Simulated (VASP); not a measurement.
# BaO (P6_3/mmc) in VASP: single point with PBE0

Aim: the single point of BaO with PBE0.

All numbers are computed with VASP 6.6.1; they aren't measurements. Logs are shortened: lines on timing, memory, paths and dates and some standing lists are left out, and cuts for length are marked.

**1. The crystal as given**

It takes space group P6_3/mmc (No. 194, hexagonal). Conventional cell: a = 3.783 Å, b = 3.783 Å, c = 6.583 Å, α = 90.00°, β = 90.00°, γ = 120.00°. Ba (site symmetry -6m2) is surrounded by 6 O at 2.73 Å. O (site symmetry -3m) is surrounded by 6 Ba at 2.73 Å.

The cell comes from a database or a generator and needn't be the stable form of this composition.

**2. Single point, PBE0**

File POSCAR:

```
BaO
1.0
    3.7825600000      0.0000000000      0.0000000000
   -1.8912800000      3.2757900000      0.0000000000
    0.0000000000      0.0000000000      6.5830600000
Ba O
2 2
Direct
    0.3333300000      0.6666700000      0.2500000000
    0.6666700000      0.3333300000      0.7500000000
    0.0000000000      0.0000000000      0.5000000000
    0.0000000000      0.0000000000      0.0000000000
```

File INCAR.step1:

```
SYSTEM = BaO
PREC = Accurate
ENCUT = 520
EDIFF = 1E-5
ISMEAR = 0
SIGMA = 0.02
LREAL = .False.
LASPH = .True.
NELM = 100
ALGO = Normal
ISIF = 2
LWAVE = .True.
LCHARG = .False.
NBANDS = 24
GGA = PE
```

File INCAR.step2:

```
SYSTEM = BaO
PREC = Accurate
ENCUT = 520
EDIFF = 1E-6
ISMEAR = 0
SIGMA = 0.02
LREAL = .False.
LASPH = .True.
NELM = 100
ALGO = Normal
ISIF = 2
LWAVE = .False.
LCHARG = .False.
GGA = PE
LHFCALC = .True.
AEXX = 0.25
PRECFOCK = Fast
NBANDS = 24
ISTART = 1
```

File KPOINTS:

```
Automatic mesh
0
Gamma
  6 6 4
  0 0 0
```

Potentials or basis: VASP PAW PBE potentials, release 64 (Ba_sv, O).

The run is started by

```bash
$ cat potpaw_PBE.64/Ba_sv/POTCAR potpaw_PBE.64/O/POTCAR > POTCAR
$ cp INCAR.step1 INCAR
$ mpirun -np 1 vasp_std > vasp.out
$ cp INCAR.step2 INCAR
$ mpirun -np 1 vasp_std > vasp.out
```

OUTCAR:

```text
SYSTEM = BaO
   PREC = Accurate
   ENCUT = 520
   EDIFF = 1E-6
   ISMEAR = 0
   LREAL = .False.
   LASPH = .True.
   NELM = 100
   ISIF = 2
   GGA = PE
   LHFCALC = .True.
   AEXX = 0.25
   PRECFOCK = Fast
   ISTART = 1

 ion  position               nearest neighbor table
   1  0.333  0.667  0.250-   3 2.73   4 2.73   3 2.73   4 2.73   3 2.73   4 2.73   2 3.95   2 3.95
                             2 3.95   2 3.95   2 3.95   2 3.95
   2  0.667  0.333  0.750-   3 2.73   4 2.73   3 2.73   4 2.73   3 2.73   4 2.73   1 3.95   1 3.95
                             1 3.95   1 3.95   1 3.95   1 3.95
   3  0.000  0.000  0.500-   1 2.73   2 2.73   1 2.73   2 2.73   2 2.73   1 2.73
   4  0.000  0.000  0.000-   1 2.73   2 2.73   1 2.73   2 2.73   2 2.73   1 2.73

  LATTYP: Found a hexagonal cell.
 ALAT       =     3.7825600000
 C/A-ratio  =     1.7403716002

  Lattice vectors:

 A1 = (   3.7825600000,   0.0000000000,   0.0000000000)
 A2 = (  -1.8912800000,   3.2757900000,   0.0000000000)
 A3 = (   0.0000000000,   0.0000000000,   6.5830600000)

Analysis of symmetry for initial positions (statically):
=====================================================================
 Subroutine PRICEL returns:
 Original cell was already a primitive cell.

 Routine SETGRP: Setting up the symmetry group for a
 hexagonal supercell.

 Subroutine GETGRP returns: Found  8 space group operations
 (whereof  4 operations were pure point group operations)
 out of a pool of 24 trial point group operations.

The static configuration has the point symmetry C_2h.
 The point group associated with its full space group is D_2h.

Analysis of symmetry for dynamics (positions and initial velocities):
=====================================================================
 Subroutine PRICEL returns:
 Original cell was already a primitive cell.

 Routine SETGRP: Setting up the symmetry group for a
 hexagonal supercell.

 Subroutine GETGRP returns: Found  8 space group operations
 (whereof  4 operations were pure point group operations)
 out of a pool of 24 trial point group operations.

The dynamic configuration has the point symmetry C_2h.
 The point group associated with its full space group is D_2h.

 Subroutine INISYM returns: Found  8 space group operations
 (whereof  4 operations are pure point group operations),
 and found     1 'primitive' translations

----------------------------------------------------------------------------------------

[... 105 lines left out ...]
   TEBEG  =    0.0;   TEEND  =   0.0 temperature during run
   PSTRESS=    0.0 pullay stress
   NELECT =      32.0000    total number of electrons
   NUPDOWN=      -1.0000    fix difference up-down
   EMIN   =  10.00;   EMAX   =-10.00  energy-range for DOS
   EFERMI =   0.00;   METHOD = LEGACY
   ISMEAR =     0;   SIGMA  =   0.02  broadening in eV -4-tet -1-fermi 0-gaus
   EFERMI_NEDOS =   21; number of points for ismear=-14 and -15
   IALGO  =     38    algorithm
   IMIX   =      1    mixing-type and parameters
     AMIX     =   0.40;   BMIX     =  1.00
     AMIX_MAG =   1.60;   BMIX_MAG =  1.00
  volume/ion in A,a.u.               =      20.39       137.62
  Fermi-wavevector in a.u.,A,eV,Ry     =   1.198436  2.264716 19.541359  1.436249
  Thomas-Fermi vector in A             =   2.334325
   LORBIT       =      0    0 simple, 1 ext, 2 COOP (PROOUT), +10 PAW based schemes
   GGA     = PE    functional components
   LHFCALC =     T    Hartree Fock is set to
   PRECFOCK=fast      Normal, Fast or Accurate (Low or Medium for compatibility)
   ENCUT4O =  -1.0   cutoff for four orbital integrals eV
   NKREDX  =     1    reduce k-point grid by
   NKREDY  =     1    reduce k-point grid by
   NKREDZ  =     1    reduce k-point grid by
   AEXX    =    0.2500 exact exchange contribution
   HFSCREEN=    0.0000 screening length (either q_TF or 0.3 A-1)
   HFSCREENC=   0.0000 screening length for correlation (either q_TF or 0.3 A-1)
   ENCUTFOCK=  -1.0 apply spherical cutoff to Coloumb kernel
   IVDW    =     0    specifies the selected vdW correction
   LEPSILON=     F    determine dielectric tensor
   LRPA    =     F    only Hartree local field effects (RPA)
 non-spin polarized calculation
 Gauss-broadening in eV      SIGMA  =   0.02
  energy-cutoff  :      520.00
  volume of cell :       81.57
 maximum number of plane-waves:      2212
  NGX = 16; NGY = 16; NGZ = 28

 number of electron      32.0000007 magnetization

 Free energy of the ion-electron system (eV)
  ---------------------------------------------------
  ext. energy  EPLUGINS =         0.00000000
  ---------------------------------------------------
  free energy    TOTEN  =       -28.78789212 eV

  energy without entropy =      -28.78789212  energy(sigma->0) =      -28.78789212

 E-fermi :   0.9586     XC(G=0):  -7.7319

 val. band max:        0.8608367550   @ k =   0.0000   0.0000   0.0000
 cond. band min:       5.2629564531   @ k =   0.5000   0.5000   0.0000
 fundamental gap:      4.4021196980
 Fermi energy:         0.9586497965

 k-point     1 :       0.0000    0.0000    0.0000
  band No.  band energies     occupation
      1     -26.6848      2.00000
      2     -26.4002      2.00000
      3     -16.6172      2.00000
      4     -15.8259      2.00000
      5     -10.0608      2.00000
      6     -10.0039      2.00000
[... 637 lines left out ...]
     23      11.3868      0.00000
     24      12.1178      0.00000

 [... further k-points ...]

------------------------ aborting loop because EDIFF is reached ----------------------------------------

  FORCE on cell =-STRESS in cart. coord.  units (eV):
  Direction    XX          YY          ZZ          XY          YZ          ZX
  --------------------------------------------------------------------------------------
  -------------------------------------------------------------------------------------
  Total        0.9094295      0.9109645      1.0370289      0.0013308     -0.0000000      0.0000000
  in kB       17.8628160     17.8929662     20.3690954      0.0261397     -0.0000000      0.0000000
  external PRESSURE =      18.7082926 kB  Pullay stress =       0.0000000 kB

 VOLUME and BASIS-vectors are now :
 -----------------------------------------------------------------------------
  energy-cutoff  :      520.00
  volume of cell :       81.57
      direct lattice vectors                 reciprocal lattice vectors
     3.782560000  0.000000000  0.000000000     0.264371219  0.152634937  0.000000000
    -1.891280000  3.275790000  0.000000000     0.000000000  0.305269874  0.000000000
     0.000000000  0.000000000  6.583060000     0.000000000  0.000000000  0.151905041

 POSITION                                       TOTAL-FORCE (eV/Angst)
 -----------------------------------------------------------------------------------
     -0.00002      2.18387      1.64576         0.000073     -0.000042      0.000000
      1.89130      1.09192      4.93729        -0.000073      0.000042     -0.000000
      0.00000      0.00000      3.29153        -0.000000      0.000000      0.000000
      0.00000      0.00000      0.00000         0.000000      0.000000      0.000000
 -----------------------------------------------------------------------------------
    total drift:                               -0.000000      0.000000     -0.000000

  FREE ENERGIE OF THE ION-ELECTRON SYSTEM (eV)
  ---------------------------------------------------
  free  energy   TOTEN  =       -28.7878921219 eV

  energy  without entropy=      -28.7878921219  energy(sigma->0) =      -28.78789212
```

OUTCAR.step1:

```text
SYSTEM = BaO
   PREC = Accurate
   ENCUT = 520
   EDIFF = 1E-5
   ISMEAR = 0
   LREAL = .False.
   LASPH = .True.
   NELM = 100
[... 881 lines left out ...]
      1.89130      1.09192      4.93729        -0.000076      0.000044     -0.000000
      0.00000      0.00000      3.29153         0.000000      0.000000     -0.000000
      0.00000      0.00000      0.00000         0.000000      0.000000     -0.000000
 -----------------------------------------------------------------------------------
    total drift:                                0.000000      0.000000      0.000000

  FREE ENERGIE OF THE ION-ELECTRON SYSTEM (eV)
  ---------------------------------------------------
  free  energy   TOTEN  =       -23.4667996955 eV

  energy  without entropy=      -23.4667996955  energy(sigma->0) =      -23.46679970
```

OSZICAR.step1:

```text
N       E                     dE             d eps       ncg     rms          rms(c)
DAV:   1     0.190511973917E+03    0.19051E+03   -0.15267E+04  1872   0.123E+03
DAV:   2    -0.187063489172E+02   -0.20922E+03   -0.19494E+03  2936   0.246E+02
DAV:   3    -0.286115958689E+02   -0.99052E+01   -0.98107E+01  2424   0.556E+01
DAV:   4    -0.287902944806E+02   -0.17870E+00   -0.17860E+00  2600   0.655E+00
DAV:   5    -0.287918400724E+02   -0.15456E-02   -0.15455E-02  2400   0.574E-01    0.138E+01
DAV:   6    -0.238142200696E+02    0.49776E+01   -0.24247E+01  2008   0.280E+01    0.930E+00
DAV:   7    -0.235132007037E+02    0.30102E+00   -0.22235E+00  2392   0.840E+00    0.349E+00
DAV:   8    -0.234560006745E+02    0.57200E-01   -0.22161E-01  2152   0.339E+00    0.131E+00
DAV:   9    -0.234639796917E+02   -0.79790E-02   -0.32156E-02  2592   0.122E+00    0.298E-01
DAV:  10    -0.234667402949E+02   -0.27606E-02   -0.38058E-03  2008   0.417E-01    0.804E-02
DAV:  11    -0.234667767252E+02   -0.36430E-04   -0.70231E-04  2408   0.169E-01    0.165E-02
DAV:  12    -0.234668010443E+02   -0.24319E-04   -0.11388E-04  2072   0.631E-02    0.174E-02
DAV:  13    -0.234667996955E+02    0.13488E-05   -0.66624E-06  1672   0.176E-02
   1 F= -.23466800E+02 E0= -.23466800E+02  d E =-.110801E-31
```

It took 83 min on 1 thread of AMD EPYC 9R45 (Zen 5), shared host; peak memory 0.25 GiB.

Results:

| Property | Result |
| --- | --- |
| Free energy | -28.7879 eV |
| Pressure | 1.9 GPa |
| Band gap on the k mesh | 4.40 eV, indirect (least direct gap 4.47 eV) |

Caveat: the PAW data sets were made with another functional, which shifts forces and pressure a little; spin-orbit coupling is left out, which moves the levels of the heavy elements. A k mesh can miss the band edges.
